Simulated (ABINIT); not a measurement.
BaO:

```xyz
2
Lattice="0.0000 2.7500 2.7500 2.7500 0.0000 2.7500 2.7500 2.7500 0.0000" Properties=species:S:1:pos:R:3 pbc="T T T"
Ba    0.0000    0.0000    0.0000
O     2.7500    2.7500    2.7500
```

Base run:

* Program: ABINIT 10.8.3 (patched build)
* Functional: PBE0
* Potentials or basis: PseudoDojo NC SR PBE v0.4.1 standard
* Cutoff: 952 eV
* k mesh: 6 × 6 × 6
* Occupations: fixed
* Spin: no spin polarisation

Its results: band gap on the k mesh 3.91 eV, direct.

**Question.** The run is repeated on the same cell with these changes: functional from PBE0 to PBE. What comes out?

**Answer.** Band gap on the k mesh 1.94 eV, direct.

PBE0 gives the wider gap, since exact exchange removes part of the self-interaction.

Caveats: this release of the barium file is off; spin-orbit coupling is left out, which moves the levels of the heavy elements.

A k mesh can miss the band edges.

Wall time of the runs with 2 atoms in the input: PBE single point, 3.5 s; PBE0 single point, 37 min. They ran on 8 MPI ranks of Arm Neoverse V2. This isn't a like-for-like benchmark. The hosts were shared with other jobs, which can slow a run.
